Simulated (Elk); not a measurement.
An Elk run on YPb3 with settings drawn from a wide range, so not all are converged; totals and levels move with the basis, and no second program has checked them. The calculation used DFT, LDA (Perdew-Wang), all-electron APW+lo, Dirac cores, scalar-relativistic bands (Elk 11.2.3 with local patches). Elk's input is in atomic units.

Command: `OMP_NUM_THREADS=1 elk` The run took 80 s on 1 thread of Arm Neoverse N1, on a shared host, peak memory 0.15 GiB.

```
tasks
  0
  110
  115

xctype
  3

rgkmax
  8.5

gmaxvr
  12

lmaxapw
  10

lmaxo
  8

lmaxi
  3

nrmtscf
  2

nempty
  12

epspot
  1e-05

epsengy
  0.0001

maxscl
  60

swidth
  0.0005

stype
  3

lradstp
  4

mixtype
  3

hmaxvr
  6

nxlo
  1

tforce
  .true.

sppath
  './'

avec
  9.33353595472 0.00000000000 0.00000000000
  0.00000000000 9.33353595472 0.00000000000
  0.00000000000 0.00000000000 9.33353595472

atoms
  2
  'Y.in'
  1
  0.000000000000 0.000000000000 0.000000000000   0.000 0.000 0.000
  'Pb.in'
  3
  0.000000000000 0.500000000000 0.500000000000   0.000 0.000 0.000
  0.500000000000 0.000000000000 0.500000000000   0.000 0.000 0.000
  0.500000000000 0.500000000000 0.000000000000   0.000 0.000 0.000

ngridk
  4 4 4
```

Muffin-tin radii in the species files: Pb 2.66, Y 2.47 bohr.

The geometry is COD entry 1522335, unchecked; take it as a test cell. The listed cell was then made from it by scaling, straining or moving an atom.

Spin polarisation is left out, and whether a magnetic state lies lower isn't shown here.

Spin–orbit coupling is left out, though it moves levels of the heavy atoms by tenths of an eV or more.

INFO.OUT:

```
┌─────────────────────────┐
│ Elk code version 11.2.3 │
└─────────────────────────┘

All units are atomic (Hartree, Bohr, etc.)

┌─────────────────────────────────────────────────┐
│ Ground-state run starting from atomic densities │
└─────────────────────────────────────────────────┘

Lattice vectors :
   9.333535955       0.000000000       0.000000000
   0.000000000       9.333535955       0.000000000
   0.000000000       0.000000000       9.333535955

Reciprocal lattice vectors :
  0.6731838113       0.000000000       0.000000000
   0.000000000      0.6731838113       0.000000000
   0.000000000       0.000000000      0.6731838113

Unit cell volume      :    813.0899899
Brillouin zone volume :   0.3050710457

Muffin-tin inner radius fraction :   0.1000000000E-01

Nuclei treated as point charges

Species : 1 (Y)
 parameters loaded from : Y.in
 name : yttrium
 nuclear charge    :   -39.00000000
 electronic charge :    39.00000000
 atomic mass :    162065.4503
 muffin-tin radius :    2.470000000
 number of radial points in muffin-tin :   1197
 inner part over the whole radius :   0.9562341261E-02
 number on inner part of muffin-tin    :    861
 approximate nuclear radius :   0.8135895711E-04
 number of mesh points to nuclear radius :    451
 atomic positions (lattice), magnetic fields (Cartesian) :
  1 :   0.00000000  0.00000000  0.00000000    0.00000000  0.00000000  0.00000000

Species : 2 (Pb)
 parameters loaded from : Pb.in
 name : lead
 nuclear charge    :   -82.00000000
 electronic charge :    82.00000000
 atomic mass :    377702.4943
 muffin-tin radius :    2.660000000
 number of radial points in muffin-tin :   1397
 inner part over the whole radius :   0.9786571931E-02
 number on inner part of muffin-tin    :   1017
 approximate nuclear radius :   0.1047603524E-03
 number of mesh points to nuclear radius :    564
 atomic positions (lattice), magnetic fields (Cartesian) :
  1 :   0.00000000  0.50000000  0.50000000    0.00000000  0.00000000  0.00000000
  2 :   0.50000000  0.00000000  0.50000000    0.00000000  0.00000000  0.00000000
  3 :   0.50000000  0.50000000  0.00000000    0.00000000  0.00000000  0.00000000

Total number of atoms per unit cell :    4
Total muffin-tin volume :    299.6346814
 ratio of muffin-tin to unit cell volume :   0.3685135534

Spin treatment :
 spin-unpolarised

Number of Bravais lattice symmetries :   48
Number of crystal symmetries         :   48
Crystal has inversion symmetry
Real symmetric eigensolver will be used

k-point grid :      4     4     4
k-point offset :    0.000000000       0.000000000       0.000000000
k-point set is reduced with full crystal symmetry group
Total number of k-points :       10

Muffin-tin radius times maximum |G+k| :    8.500000000
 using average radius
Maximum |G+k| for APW functions       :    3.253588517
Maximum (1/2)|G+k|²                   :    5.292919118
Maximum |G| for potential and density :    12.00000000
Constant for pseudocharge density :    8
 order of it for each species :   15  15
 order of it for pair densities of each species (exact exchange by exxq0 0: 17) :   13  15
Radial integration step length :    4

G-vector grid sizes :     36    36    36
Number of G-vectors :    23703

Maximum angular momentum used for
 APW functions            :   10
 outer part of muffin-tin :    8
 inner part of muffin-tin :    3

Total nuclear charge    :   -285.0000000
Total core charge       :    232.0000000
Total valence charge    :    53.00000000
Total excess charge     :    0.000000000
Total electronic charge :    285.0000000

Effective Wigner radius, rₛ :   0.8798359739

Number of empty states         :     48
Total number of valence states :     75
Total number of core states    :    232

Third-order local-orbitals added for an l without core states : T
Total number of local-orbitals :     86

Exchange-correlation functional :      3     0     0
 Perdew-Wang/Ceperley-Alder, Phys. Rev. B 45, 13244 (1992)
 gradient requirement :    0
 local density approximation (LDA)

Smearing type :    3
 Fermi-Dirac
Smearing width :   0.5000000000E-03
Effective electronic temperature (K) :    157.8875124

Mixing type :    3
 Broyden mixing, J. Phys. A: Math. Gen. 17, L317 (1984)

Kohn-Sham potential initialised from atomic data

┌──────────────────────────────┐
│ Self-consistent loop started │
└──────────────────────────────┘

┌─────────────────┐
│ Loop number : 1 │
└─────────────────┘

Energies :
 Fermi                       :     0.14322071287881
 sum of occupied eigenvalues :     -40829.561111831
 electron kinetic            :      76529.292705118
 core electron kinetic       :      76086.091438683
 Coulomb                     :     -141422.05645028
 Coulomb potential           :     -115696.35487112
 nuclear-nuclear             :     -5154.9684124096
 electron-nuclear            :     -156918.39841055
 Hartree                     :      20651.310372675
 Madelung                    :     -83573.879014722
 xc potential                :     -1662.4989458320
 exchange                    :     -1213.0783394210
 correlation                 :     -29.439279899058
 electron entropic           :    -0.13701157110580E-03
 total energy                :     -66135.281501494

Density of states at Fermi energy :    161.9844307
 (states/Hartree/unit cell)

Estimated indirect band gap :   0.5627699092E-02
 from k-point 3 to k-point 6
Estimated direct band gap   :   0.2408678661E-01
 at k-point 7

Charges :
 core                        :    232.0000000
 valence                     :    53.00000000
 interstitial                :    8.393944219
 muffin-tins (core leakage)
  species : 1 (Y)
   atom 1                    :    36.41478804     (  0.2130702435E-04)
  species : 2 (Pb)
   atom 1                    :    80.06375591     (  0.2427781619E-02)
   atom 2                    :    80.06375591     (  0.2427781619E-02)
   atom 3                    :    80.06375591     (  0.2427781619E-02)
 total in muffin-tins        :    276.6060558
 total calculated charge     :    284.9926988
 total charge                :    285.0000000
 error                       :   0.7301201826E-02

┌─────────────────┐
│ Loop number : 2 │
└─────────────────┘

Energies :
 Fermi                       :     0.14421776913521
 sum of occupied eigenvalues :     -40829.436810069
 electron kinetic            :      76529.564984382
 core electron kinetic       :      76086.248801574
 Coulomb                     :     -141422.20205382
 Coulomb potential           :     -115696.26877433
 nuclear-nuclear             :     -5154.9684124096
 electron-nuclear            :     -156918.77848744
 Hartree                     :      20651.544846026
 Madelung                    :     -83574.067666660
 xc potential                :     -1662.7330201232
 exchange                    :     -1213.0845469666
 correlation                 :     -29.439426507356
 electron entropic           :    -0.13698709151384E-03
 total energy                :     -66135.161179903

Density of states at Fermi energy :    161.9598729
 (states/Hartree/unit cell)

Estimated indirect band gap :   0.5588015482E-02
 from k-point 3 to k-point 7
Estimated direct band gap   :   0.2411458674E-01
 at k-point 7

Charges :
 core                        :    232.0000000
 valence                     :    53.00000000
 interstitial                :    8.391692896
 muffin-tins (core leakage)
  species : 1 (Y)
   atom 1                    :    36.41566247     (  0.2129490127E-04)
  species : 2 (Pb)
   atom 1                    :    80.06421488     (  0.2425996332E-02)
   atom 2                    :    80.06421488     (  0.2425996332E-02)
   atom 3                    :    80.06421488     (  0.2425996332E-02)
 total in muffin-tins        :    276.6083071
 total calculated charge     :    284.9927041
 total charge                :    285.0000000
 error                       :   0.7295853598E-02

RMS change in Kohn-Sham potential (target) :   0.2682170363E-01 (  0.1000000000E-04)
Absolute change in total energy (target)   :   0.1203215907     (  0.1000000000E-03)

[... loops left out ...]

┌──────────────────┐
│ Loop number : 15 │
└──────────────────┘

Energies :
 Fermi                       :     0.25642268759151
 sum of occupied eigenvalues :     -40804.800891889
 electron kinetic            :      76536.712561631
 core electron kinetic       :      76088.555587347
 Coulomb                     :     -141428.09319150
 Coulomb potential           :     -115691.65042254
 nuclear-nuclear             :     -5154.9684124096
 electron-nuclear            :     -156935.56140449
 Hartree                     :      20662.436625402
 Madelung                    :     -83582.267980228
 xc potential                :     -1649.8630309850
 exchange                    :     -1213.3674564947
 correlation                 :     -29.446990567799
 electron entropic           :    -0.13792766957566E-03
 total energy                :     -66134.195214855

Density of states at Fermi energy :    170.7974228
 (states/Hartree/unit cell)

Estimated indirect band gap :   0.2416370845E-02
 from k-point 3 to k-point 7
Estimated direct band gap   :   0.2583017049E-01
 at k-point 7

Charges :
 core                        :    232.0000000
 valence                     :    53.00000000
 interstitial                :    8.255429676
 muffin-tins (core leakage)
  species : 1 (Y)
   atom 1                    :    36.47211183     (  0.2062327022E-04)
  species : 2 (Pb)
   atom 1                    :    80.09081950     (  0.2313065364E-02)
   atom 2                    :    80.09081950     (  0.2313065364E-02)
   atom 3                    :    80.09081950     (  0.2313065364E-02)
 total in muffin-tins        :    276.7445703
 total calculated charge     :    284.9930428
 total charge                :    285.0000000
 error                       :   0.6957208217E-02

RMS change in Kohn-Sham potential (target) :   0.1564301665E-07 (  0.1000000000E-04)
Absolute change in total energy (target)   :   0.6083736662E-04 (  0.1000000000E-03)

Convergence targets achieved

┌──────────────────┐
│ Loop number : 16 │
└──────────────────┘

Energies :
 Fermi                       :     0.25642268216438
 sum of occupied eigenvalues :     -40804.800893099
 electron kinetic            :      76536.712560581
 core electron kinetic       :      76088.555586518
 Coulomb                     :     -141428.09319149
 Coulomb potential           :     -115691.65042295
 nuclear-nuclear             :     -5154.9684124096
 electron-nuclear            :     -156935.56140449
 Hartree                     :      20662.436625412
 Madelung                    :     -83582.267980015
 xc potential                :     -1649.8630307294
 exchange                    :     -1213.3674564929
 correlation                 :     -29.446990567724
 electron entropic           :    -0.13792766499842E-03
 total energy                :     -66134.195215898

Density of states at Fermi energy :    170.7974172
 (states/Hartree/unit cell)

Estimated indirect band gap :   0.2416371015E-02
 from k-point 3 to k-point 7
Estimated direct band gap   :   0.2583016932E-01
 at k-point 7

Charges :
 core                        :    232.0000000
 valence                     :    53.00000000
 interstitial                :    8.255429675
 muffin-tins (core leakage)
  species : 1 (Y)
   atom 1                    :    36.47211183     (  0.2062326899E-04)
  species : 2 (Pb)
   atom 1                    :    80.09081950     (  0.2313065349E-02)
   atom 2                    :    80.09081950     (  0.2313065349E-02)
   atom 3                    :    80.09081950     (  0.2313065349E-02)
 total in muffin-tins        :    276.7445703
 total calculated charge     :    284.9930428
 total charge                :    285.0000000
 error                       :   0.6957208173E-02

┌──────────────────────────────┐
│ Self-consistent loop stopped │
└──────────────────────────────┘

Warning : core states of species 2 leak from the muffin-tin :   0.2313065349E-02

Wrote STATE.OUT

Forces :
 species :    1 (Y)
  atom :    1
   Hellmann-Feynman          :     0.00000000    0.00000000    0.00000000
   IBS                       :    -0.00000000   -0.00000000    0.00000000
   total force               :     0.00000000   -0.00000000    0.00000000
   total magnitude           :     0.00000000
 species :    2 (Pb)
  atom :    1
   Hellmann-Feynman          :     0.00000000    0.00000000    0.00000000
   IBS                       :    -0.00000000   -0.00000000    0.00000000
   total force               :     0.00000000   -0.00000000    0.00000000
   total magnitude           :     0.00000000
  atom :    2
   Hellmann-Feynman          :    -0.00000000   -0.00000000    0.00000000
   IBS                       :     0.00000000    0.00000000    0.00000000
   total force               :    -0.00000000    0.00000000    0.00000000
   total magnitude           :     0.00000000
  atom :    3
   Hellmann-Feynman          :    -0.00000000    0.00000000    0.00000000
   IBS                       :     0.00000000   -0.00000000    0.00000000
   total force               :    -0.00000000   -0.00000000    0.00000000
   total magnitude           :     0.00000000
```

Elk prints its gap estimates for metals too, where they mean nothing.
